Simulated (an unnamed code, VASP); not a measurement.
# Two plane-wave programs on SiRu

```
CELL_PARAMETERS angstrom
2.93597 0.00000 0.00000
0.00000 2.93597 0.00000
0.00000 0.00000 2.93597
ATOMIC_POSITIONS crystal
Si 0.50000 0.50000 0.50000
Ru 0.00000 0.00000 0.00000
```

The cell comes from a database or a generator and needn't be the stable form of this composition.

Alike in both runs: functional PBE; k mesh 14 × 14 × 14; occupations gaussian, width 0.1 eV; no spin polarisation.

The unnamed code relaxed the structure, and its values are those at the end. VASP's run is a single point on that final structure, the one shown.

|  | VASP | unnamed code |
| --- | --- | --- |
| version | VASP 6.6.1 | unnamed code |
| potentials or method | VASP PAW PBE potentials, release 64 (Si, Ru_pv) | scalar-relativistic, plane waves, PAW |
| plane-wave cutoff (eV) | 520 | 420 |
| valence electrons in the cell | 18 | 20 |

```tsv
	VASP	unnamed code	unnamed code less VASP
gap on the k mesh at the Fermi level (eV)	none	none	-
pressure (GPa)	0.0	0.0	+0.01
```

A gap of «none» marks a metal or a gap that the smearing closes. The two sets of potentials don't hold the same shells in valence.

Cost of the runs:

- unnamed code: 9.6 s of wall time on 1 thread of an Arm Neoverse V1, started by `dft run input.yaml --threads 1 --pin off --max-ram 2048MiB --backend cpu --events-out ev --progress --plain --runs-dir out`.

Each time is that of a single run on a shared host, so it is rough. The unnamed code's time covers its whole relaxation, of 4 steps. The unnamed code was a development build. These times show the scale of the cost.
